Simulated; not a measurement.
Runs of the program on SnS. The structure is cubic, space group Fm-3m (No. 225). Conventional cell: a = 5.800 Å, b = 5.800 Å, c = 5.800 Å, α = 90.00°, β = 90.00°, γ = 90.00°. Sn (site symmetry m-3m) has 6 S at 2.90 Å as nearest neighbours. Around S (site symmetry m-3m) lie 6 Sn at 2.90 Å. Measurements of this composition are mostly on another form, of space group No. 62.

| task | level | potentials or basis | k mesh | cutoff (eV) | basis error allowed | mesh quality | gap on the mesh (eV) | pressure (GPa) |
| --- | --- | --- | --- | --- | --- | --- | --- | --- |
| single point | PBE0 | all-electron PAW datasets made for the crystal | 4 × 4 × 4 | 290 | - | coarse | (b) | -1.6 |
| band structure | LDA | all-electron LAPW, scalar-relativistic | 8 × 8 × 8 | 182 | 0.001 eV/atom | not flagged | - | -3.4 |
| band structure | PBEsol | all-electron LAPW, scalar-relativistic | 8 × 8 × 8 | 181 | 0.001 eV/atom | not flagged | - | -1.8 |
| band structure | r2SCAN | all-electron LAPW, scalar-relativistic | 8 × 8 × 8 | 181 | 0.001 eV/atom | not flagged | - | (a) |
| single point | HSE06 | all-electron PAW datasets made for the crystal | 4 × 4 × 4 | 290 | - | coarse | 0.54 | -1.6 |
| band structure | PBE | all-electron LAPW, scalar-relativistic | 8 × 8 × 8 | 181 | 0.001 eV/atom | not flagged | - | 1.3 |
| single point | PBE | all-electron PAW datasets made for the crystal | 4 × 4 × 4 | 260 | - | coarse | 0.61 | (c) |

Alike in all rows: no spin polarisation; cell as given; smearing fermi-dirac 0.05 eV.

Task: Estimate the missing entries.

Result: (a) 0.2; (b) 0.97; (c) -0.3.

Caveats: some runs use coarse meshes; spin-orbit coupling is left out, which moves the levels of the heavy elements.

A k mesh can miss the band edges, and the runs leave out spin-orbit coupling on Sn.

The runs don't all hold the same shells in valence.

Wall times with 2 atoms in the input: PBE single point, 1.8 s; LDA band structure, 8.5 s; PBE band structure, 8.6 s; PBEsol band structure, 8.7 s; r2SCAN band structure, 10 s; PBE0 single point, 24 s; HSE06 single point, 25 s. They ran on one thread of Arm Neoverse V2. Launch command: `dft run input.yaml --threads 1 --pin off --max-ram 3072MiB --backend cpu --events-out ev --progress --plain --runs-dir out`. This isn't a like-for-like benchmark. The hosts were shared, so the times are rough. The program was a development build.
